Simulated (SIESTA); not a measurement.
## TiSi in SIESTA: the effect of strain zz

Crystal: TiSi.

```xyz
2
Lattice="3.7989 0.0000 0.0000 0.0000 1.8067 2.0539 0.0000 -1.8067 2.0539" Properties=species:S:1:pos:R:3 pbc="T T T"
Ti    0.0000    0.0000    0.1842
Si    1.8995    0.0000    2.2867
```

The cell comes from a database or a generator and needn't be the stable form of this composition.

The cell isn't the ideal one: cell strained along z.

Alike in all runs:

| Property | Result |
| --- | --- |
| Program | SIESTA 5.4.2 |
| Task | band structure |
| Functional | PBEsol |
| Potentials or basis | PseudoDojo 0.4 standard (PBEsol files) |
| Basis | DZP (energy shift 0.003 Ry; two zetas on semicore shells) |
| Grid cutoff | 800 Ry |
| Energy shift | 0.003 Ry |
| k mesh | 7 × 10 × 10 |
| Occupations | fermi-dirac, width 0.05 eV |
| Spin | no spin polarisation |

```tsv
strain zz	pressure (GPa)	largest force (eV/Å)
-0.04	0.7	0.08
-0.02	-1.7	0.06
0	-3.9	0.05
0.02	-5.9	0.03
0.04	?	?
```

Q: What does the run with strain zz 0.04 give?

A: Pressure -7.4 GPa; largest force 0.02 eV/Å.

Worked out: A straight line through the other rows of the pressure, of slope -110 GPa per unit of strain zz, extrapolates to -8.2 GPa, against the run's -7.4. A straight line through the other rows of the largest force, of slope -0.8 eV/Å per unit of strain zz, extrapolates to 0.01 eV/Å, against the run's 0.02.

Caveats: the basis of atomic orbitals isn't converged, which shifts pressures, moduli and gaps.

Timing: 5 timed runs behind this (PBEsol band structure; inputs of 2 atoms) took 2.4 to 2.8 min of wall time each (median 2.7 min), on one thread of Intel Xeon Platinum 8259CL (Skylake/Cascade Lake). Launch command of the longest: `siesta < TiSi.fdf > TiSi.out 2>&1`. The hosts were shared with other jobs.
